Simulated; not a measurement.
# Does relaxation matter for the field gradients of Li2CO3?

Start: an entry of the Crystallography Open Database (COD), taken as it stands.

Space group P6_3/mcm (No. 193); a = 4.4568, c = 5.1254 Å, γ = 120.00°.

| site | Wyckoff | site symmetry | x | y | z |
| --- | --- | --- | --- | --- | --- |
| Li | 4d | 3.2 | 0.3333 | 0.6667 | 0.0000 |
| C | 2a | -62m | 0.0000 | 0.0000 | 0.2500 |
| O | 6g | m2m | 0.2911 | 0.0000 | 0.2500 |

One atom of each set is listed.

Method: Kohn–Sham DFT, PBE, plane waves and PAW (field gradients read without the response of the frozen cores, which leaves them typically 4 to 6 % off), scalar-relativistic, 420 eV cutoff, Γ-centred 5×5×4 k-points, Fermi–Dirac smearing 0.02 eV.

The largest force at the start is 0.50 eV/Å. Relaxing the ions at fixed cell moves them by 0.007 Å at most (atom 7, O) and 0.005 Å rms.

```json
{"site": "Li", "moved (Å)": "0.000", "first shell before": "6 O at 2.04 Å", "first shell after": "6 O at 2.04 Å", "V_zz before (10²¹ V/m²)": "-0.11", "η before": "0.00"}
{"site": "C", "moved (Å)": "0.000", "first shell before": "3 O at 1.30 Å", "first shell after": "3 O at 1.29 Å", "V_zz before (10²¹ V/m²)": "2.95", "η before": "0.00"}
{"site": "O", "moved (Å)": "0.007", "first shell before": "1 C at 1.30 Å, 4 Li at 2.04 Å", "first shell after": "1 C at 1.29 Å, 4 Li at 2.04 Å", "V_zz before (10²¹ V/m²)": "-12.90", "η before": "0.98"}
```

(1) How do the gradients change?

Results:

(1) 

```tsv
site	V_zz after	η after	change of V_zz
Li	-0.11	0.00	0.00
C	2.96	0.00	+0.01
O	-12.80	0.96	+0.10
```

The largest change of V_zz is on O, from -12.90 to -12.80. In per cent, |V_zz| changes by 0 on C, -1 on O (all sites that start above 0.5).

Before: At this cell the PBE pressure is 11 GPa, so with PBE the cell would grow if it were relaxed. The entry's cell may itself be off.
After: At this cell the PBE pressure is 13 GPa, so with PBE the cell would grow if it were relaxed. The entry's cell may itself be off.

Timing: of two timed runs behind this (inputs of 12 atoms), the shorter needed 1.5 s of wall time and the longer 3.4 s, on one thread of AMD EPYC 9R45 (Zen 5). Launch command: `dft run input.yaml --threads 1 --pin off --max-ram 3072MiB --backend cpu --events-out ev --progress --plain --runs-dir out`. The hosts were shared, so the times are rough. The program was a development build.
